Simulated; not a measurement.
## How much do the gradients of Mo₂C depend on the method?

Cell: an entry of the Crystallography Open Database (COD) whose atoms were relaxed with PBE, the cell held.

Space group Pbcn (No. 60); a = 4.7350, b = 6.0250, c = 5.2100 Å.

```csv
site,Wyckoff,site symmetry,x,y,z
Mo,8d,1,0.2455,0.1221,0.0796
C,4c,.2.,0.0000,0.3770,0.2500
```

One atom of each set is listed.

First run. All values are calculated (DFT, PBE, plane waves and PAW, scalar-relativistic, 420 eV cutoff, Γ-centred 9×7×9 k-points, Fermi–Dirac smearing 0.05 eV), not measured.

```csv
site,V_zz (10²¹ V/m²),η
Mo,-5.89,0.54
C,-0.21,0.89
```

Second run. The same atoms and settings, except that the functional is r2SCAN and the cutoff is 500 eV.

Problem. What does the second run give?

Solution. 

| site | V_zz | η | change of V_zz |
| --- | --- | --- | --- |
| Mo | -6.23 | 0.55 | -0.34 |
| C | -0.21 | 0.81 | 0.00 |

The largest change of V_zz is on Mo, from -5.89 to -6.23. In per cent, |V_zz| changes by +6 on Mo (all sites that start above 2).

With no gap above 0.1 eV, as in a metal, the gradients can converge slowly in k. Without spin–orbit coupling (the program notes it for Mo) the gradients can shift by some per cent, and by up to a factor of two, as the program warns.

Of two timed runs behind this (inputs of 12 atoms), the shorter took 19 s of wall time and the longer 35 s, on 4 threads of Intel Xeon 6975P-C (Granite Rapids). Launch command: `dft run input.yaml --threads 4 --pin off --max-ram 8192MiB --backend cpu --events-out ev --progress --plain --runs-dir out`. The hosts were shared with other jobs. The program was a development build.
